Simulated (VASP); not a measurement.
# FeS2 (Marcasite) (Pnnm) in VASP: notebook, part 2 of 2

VASP 6.6.1.

**3. Single point, PBE, collinear spin, ferromagnetic start**

File INCAR:

```
SYSTEM = FeS2
  PREC = Accurate
  ENCUT = 520
  EDIFF = 1E-7
  ISMEAR = -1
  SIGMA = 0.05
  LREAL = .False.
  LASPH = .True.
  NELM = 120
  ALGO = Normal
  ISIF = 2
  LWAVE = .False.
  LCHARG = .False.
  ISPIN = 2
  MAGMOM = 3 3 0 0 0 0
  LORBIT = 11
  LMAXMIX = 4
  GGA = PE
  NBANDS = 33
```

File KPOINTS:

```
regular mesh
0
Gamma
  6 5 8
  0 0 0
```

File POSCAR:

```
FeS2
1.0
    4.4400000000      0.0000000000      0.0000000000
    0.0000000000      5.3900000000      0.0000000000
    0.0000000000      0.0000000000      3.3700000000
Fe S
2 4
Direct
    0.5000000000      0.5000000000      0.5000000000
    0.0000000000      0.0000000000      0.0000000000
    0.7030000000      0.1250000000      0.5000000000
    0.7970000000      0.6250000000      0.0000000000
    0.2970000000      0.8750000000      0.5000000000
    0.2030000000      0.3750000000      0.0000000000
```

Potentials or basis: VASP PAW PBE potentials, release 64 (Fe, S).

Run with:

```console
$ cat potpaw_PBE.64/Fe/POTCAR potpaw_PBE.64/S/POTCAR > POTCAR
$ mpirun -np 1 vasp_std > vasp.out
```

OUTCAR:

```text
SYSTEM = FeS2
   PREC = Accurate
   ENCUT = 520
   EDIFF = 1E-7
   ISMEAR = -1
   LREAL = .False.
   LASPH = .True.
   NELM = 120
   ISIF = 2
   ISPIN = 2
   LORBIT = 11
   GGA = PE

 ion  position               nearest neighbor table
   1  0.500  0.500  0.500-   3 2.21   5 2.21   4 2.24   6 2.24   4 2.24   6 2.24
   2  0.000  0.000  0.000-   4 2.21   6 2.21   5 2.24   3 2.24   3 2.24   5 2.24
   3  0.703  0.125  0.500-   1 2.21   2 2.24   2 2.24   5 2.25
   4  0.797  0.625  0.000-   2 2.21   1 2.24   1 2.24   6 2.25
   5  0.297  0.875  0.500-   1 2.21   2 2.24   2 2.24   3 2.25
   6  0.203  0.375  0.000-   2 2.21   1 2.24   1 2.24   4 2.25

  LATTYP: Found a simple orthorhombic cell.
 ALAT       =     3.3700000000
 B/A-ratio  =     1.3175074184
 C/A-ratio  =     1.5994065282

  Lattice vectors:

 A1 = (   0.0000000000,   0.0000000000,   3.3700000000)
 A2 = (   4.4400000000,   0.0000000000,   0.0000000000)
 A3 = (   0.0000000000,   5.3900000000,   0.0000000000)

Analysis of symmetry for initial positions (statically):
=====================================================================
 Subroutine PRICEL returns:
 Original cell was already a primitive cell.

 Routine SETGRP: Setting up the symmetry group for a
 simple orthorhombic supercell.

 Subroutine GETGRP returns: Found  8 space group operations
 (whereof  4 operations were pure point group operations)
 out of a pool of  8 trial point group operations.

The static configuration has the point symmetry C_2h.
 The point group associated with its full space group is D_2h.

Analysis of symmetry for dynamics (positions and initial velocities):
=====================================================================
 Subroutine PRICEL returns:
 Original cell was already a primitive cell.

 Routine SETGRP: Setting up the symmetry group for a
 simple orthorhombic supercell.

 Subroutine GETGRP returns: Found  8 space group operations
 (whereof  4 operations were pure point group operations)
 out of a pool of  8 trial point group operations.

The dynamic configuration has the point symmetry C_2h.
 The point group associated with its full space group is D_2h.

Analysis of structural, dynamic, and magnetic symmetry:
=====================================================================
 Subroutine PRICEL returns:
 Original cell was already a primitive cell.

 Routine SETGRP: Setting up the symmetry group for a
 simple orthorhombic supercell.

 Subroutine GETGRP returns: Found  8 space group operations
 (whereof  4 operations were pure point group operations)
 out of a pool of  8 trial point group operations.

The overall configuration has the point symmetry C_2h.
 The point group associated with its full space group is D_2h.

 Subroutine INISYM returns: Found  8 space group operations
 (whereof  4 operations are pure point group operations),
 and found     1 'primitive' translations

----------------------------------------------------------------------------------------

                                     Primitive cell

  volume of cell :      80.6495

  direct lattice vectors                    reciprocal lattice vectors
     4.440000000  0.000000000  0.000000000     0.225225225  0.000000000  0.000000000
     0.000000000  5.390000000  0.000000000     0.000000000  0.185528757  0.000000000
     0.000000000  0.000000000  3.370000000     0.000000000  0.000000000  0.296735905
[... 101 lines left out ...]
   TEBEG  =    0.0;   TEEND  =   0.0 temperature during run
   PSTRESS=    0.0 pullay stress
   NELECT =      40.0000    total number of electrons
   NUPDOWN=      -1.0000    fix difference up-down
   EMIN   =  10.00;   EMAX   =-10.00  energy-range for DOS
   EFERMI =   0.00;   METHOD = LEGACY
   ISMEAR =    -1;   SIGMA  =   0.05  broadening in eV -4-tet -1-fermi 0-gaus
   EFERMI_NEDOS =   21; number of points for ismear=-14 and -15
   IALGO  =     38    algorithm
   IMIX   =      4    mixing-type and parameters
     AMIX     =   0.40;   BMIX     =  1.00
     AMIX_MAG =   1.60;   BMIX_MAG =  1.00
  volume/ion in A,a.u.               =      13.44        90.71
  Fermi-wavevector in a.u.,A,eV,Ry     =   1.295869  2.448836 22.847927  1.679275
  Thomas-Fermi vector in A             =   2.427361
   LORBIT       =     11    0 simple, 1 ext, 2 COOP (PROOUT), +10 PAW based schemes
   GGA     = PE    functional components
   LHFCALC =     F    Hartree Fock is set to
   AEXX    =    0.0000 exact exchange contribution
   IVDW    =     0    specifies the selected vdW correction
   LEPSILON=     F    determine dielectric tensor
   LRPA    =     F    only Hartree local field effects (RPA)
 spin polarized calculation
  energy-cutoff  :      520.00
  volume of cell :       80.65
 maximum number of plane-waves:      2204
 NGX is ok and might be reduce to    36
   NGX = 17   NGY = 21   NGZ = 13

 number of electron      39.9999994 magnetization       0.0003747

 number of electron      39.9999994 magnetization      -0.0000542

 Free energy of the ion-electron system (eV)
  ---------------------------------------------------
  ext. energy  EPLUGINS =         0.00000000
  ---------------------------------------------------
  free energy    TOTEN  =       -36.09803264 eV

  energy without entropy =      -36.09801431  energy(sigma->0) =      -36.09802347

 E-fermi :   8.3513     XC(G=0): -11.7643

 val. band max:        7.8671882401   @ k =   0.0000   0.4000   0.2500
 cond. band min:       8.7824449936   @ k =   0.0000   0.4000   0.5000
 fundamental gap:      0.9152567535
 Fermi energy:         8.3513454189

 spin component 1

 k-point     1 :       0.0000    0.0000    0.0000
  band No.  band energies     occupation
      1      -8.9297      1.00000
      2      -6.5209      1.00000
      3      -4.6945      1.00000
      4      -3.9592      1.00000
      5       0.2152      1.00000
      6       1.6947      1.00000
[... 829 lines left out ...]
     31      16.5906      0.00000
     32      16.5906      0.00000

 [... further k-points ...]

 spin component 2

 k-point     1 :       0.0000    0.0000    0.0000
  band No.  band energies     occupation
      1      -8.9297      1.00000
      2      -6.5209      1.00000
      3      -4.6945      1.00000
      4      -3.9592      1.00000
      5       0.2152      1.00000
      6       1.6947      1.00000
[... 829 lines left out ...]
     31      16.5906      0.00000
     32      16.5906      0.00000

 [... further k-points ...]

 [bands above 32 left out]

------------------------ aborting loop because EDIFF is reached ----------------------------------------

  FORCE on cell =-STRESS in cart. coord.  units (eV):
  Direction    XX          YY          ZZ          XY          YZ          ZX
  --------------------------------------------------------------------------------------
  -------------------------------------------------------------------------------------
  Total        0.2930245      1.0386086      0.7949409      0.0000000      0.0000000      0.0000000
  in kB        5.8212045     20.6329270     15.7922424      0.0000000      0.0000000      0.0000000
  external PRESSURE =      14.0821246 kB  Pullay stress =       0.0000000 kB

 VOLUME and BASIS-vectors are now :
 -----------------------------------------------------------------------------
  energy-cutoff  :      520.00
  volume of cell :       80.65
      direct lattice vectors                 reciprocal lattice vectors
     4.440000000  0.000000000  0.000000000     0.225225225  0.000000000  0.000000000
     0.000000000  5.390000000  0.000000000     0.000000000  0.185528757  0.000000000
     0.000000000  0.000000000  3.370000000     0.000000000  0.000000000  0.296735905

 POSITION                                       TOTAL-FORCE (eV/Angst)
 -----------------------------------------------------------------------------------
      2.22000      2.69500      1.68500         0.000000      0.000000      0.000000
      0.00000      0.00000      0.00000         0.000000      0.000000      0.000000
      3.12132      0.67375      1.68500         0.121015     -0.089835     -0.000000
      3.53868      3.36875      0.00000        -0.121015     -0.089835      0.000000
      1.31868      4.71625      1.68500        -0.121015      0.089835      0.000000
      0.90132      2.02125      0.00000         0.121015      0.089835     -0.000000
 -----------------------------------------------------------------------------------
    total drift:                               -0.000000      0.000000      0.000000

  FREE ENERGIE OF THE ION-ELECTRON SYSTEM (eV)
  ---------------------------------------------------
  free  energy   TOTEN  =       -36.0980326375 eV

  energy  without entropy=      -36.0980143054  energy(sigma->0) =      -36.09802347

 total charge

# of ion       s       p       d       tot
------------------------------------------
    1        0.443   0.667   6.519   7.629
    2        0.443   0.667   6.519   7.629
    3        1.346   2.300   0.000   3.647
    4        1.346   2.300   0.000   3.647
    5        1.346   2.300   0.000   3.647
    6        1.346   2.300   0.000   3.647
--------------------------------------------------
tot          6.272  10.536  13.038  29.845

 magnetization (x)

# of ion       s       p       d       tot
------------------------------------------
    1        0.000   0.000  -0.000  -0.000
    2        0.000   0.000  -0.000  -0.000
    3        0.000   0.000   0.000   0.000
    4        0.000   0.000   0.000   0.000
    5        0.000   0.000   0.000   0.000
    6        0.000   0.000   0.000   0.000
--------------------------------------------------
tot          0.000   0.000  -0.000  -0.000
```

It took 3.3 min on 1 thread of Intel Xeon 6975P-C (Granite Rapids), shared host; peak memory 0.36 GiB.

Results:

```yaml
Free_energy: -36.0980 eV
Pressure: 1.4 GPa
Largest_force: 0.151 eV/Å
Band_gap_on_the_k_mesh: 0.92 eV, indirect (least direct gap 1.16 eV)
Net_moment: 0.00 μB per cell
Valence_electrons_inside_the_program's_atomic_spheres: Fe 7.63; S 3.65
```

Forces on the atoms (eV/Å):
```
Fe   0.000  0.000  0.000
Fe   0.000  0.000  0.000
S    0.121 -0.090  0.000
S   -0.121 -0.090  0.000
S   -0.121  0.090  0.000
S    0.121  0.090  0.000
```

Caveat: the starting moments collapsed, and a magnetic state may lie lower; an odd mesh through Γ misses points on the zone boundary, where band edges often lie.

**4. Single point, PBE, collinear spin, ferromagnetic start (atoms moved at random, drawn with an rms of 0.05 Å)**

File INCAR:

```
PREC = Accurate ; ENCUT = 520
EDIFF = 1E-7 ; ISMEAR = -1
SIGMA = 0.05 ; LREAL = F
LASPH = T ; NELM = 150
ALGO = Normal ; ISIF = 2
LWAVE = F ; LCHARG = F
ISPIN = 2 ; MAGMOM = 3 3 0 0 0 0
LORBIT = 11 ; LMAXMIX = 4
GGA = PE ; NBANDS = 33
```

File KPOINTS:

```
regular mesh
0
Gamma
  6 5 8
```

File POSCAR:

```
FeS2
1.0
    4.4400000000      0.0000000000      0.0000000000
    0.0000000000      5.3900000000      0.0000000000
    0.0000000000      0.0000000000      3.3700000000
Fe S
2 4
Direct
    0.4849680000      0.4977150000      0.4905450000
    0.0037620000     -0.0066690000     -0.0041280000
    0.6954480000      0.1268060000      0.5049340000
    0.7844090000      0.6204490000      0.0137870000
    0.2922370000      0.8748500000      0.5076050000
    0.2154290000      0.3773330000      0.0156540000
```

Run with:

```console
$ cat potpaw_PBE.64/Fe/POTCAR potpaw_PBE.64/S/POTCAR > POTCAR
$ mpirun -np 1 vasp_std > vasp.out
```

It took 7 min on 1 thread of Intel Xeon 6975P-C (Granite Rapids), shared host; peak memory 0.54 GiB.

It converged, with:

```
Free energy                                           : -35.9043 eV
Pressure                                              : 2.8 GPa
Largest force                                         : 1.899 eV/Å
Band gap on the k mesh                                : 0.84 eV, indirect (least direct gap 1.09 eV)
Net moment                                            : 0.00 μB per cell
Valence electrons inside the program's atomic spheres : Fe 7.75, 7.57; S 3.65
```

Forces on the atoms (eV/Å):
```
Fe   1.060  0.282  1.491
Fe  -0.543  0.686  0.796
S    0.583 -0.569 -0.185
S    0.617  0.317 -0.718
S   -0.266 -0.031 -0.367
S   -1.450 -0.685 -1.016
```

Stress tensor (GPa, compression positive):
```
 2.00 -0.02  0.40
-0.02  2.22  0.35
 0.40  0.35  4.04
```

Levels at points of the mesh, in eV from the valence-band top:
Spin up:
```
           k point  band 16  band 17  band 18  band 19  band 20  band 21  band 22  band 23  band 24  band 25
(0.00, 0.00, 0.00)    -1.19    -0.87    -0.79    -0.73    -0.44     1.06     1.39     2.67     3.12     3.44
(0.50, 0.00, 0.00)    -1.01    -0.79    -0.61    -0.15    -0.06     1.69     1.78     1.90     2.16     2.71
(0.00, 0.00, 0.50)    -1.46    -1.01    -0.79    -0.64    -0.32     1.43     1.47     1.60     1.74     2.19
(0.50, 0.00, 0.50)    -1.05    -0.90    -0.67    -0.55    -0.29     1.45     1.50     1.58     1.97     3.59
```
Spin down:
```csv
k point,band 18,band 19,band 20,band 21,band 22,band 23
"(0.00, 0.00, 0.00)",-0.79,-0.73,-0.44,1.06,1.39,2.67
"(0.50, 0.00, 0.00)",-0.61,-0.15,-0.06,1.69,1.78,1.90
"(0.00, 0.00, 0.50)",-0.79,-0.64,-0.33,1.43,1.47,1.60
"(0.50, 0.00, 0.50)",-0.67,-0.55,-0.29,1.45,1.50,1.58
```

Caveat: the starting moments collapsed, and a magnetic state may lie lower; an odd mesh through Γ misses points on the zone boundary, where band edges often lie.
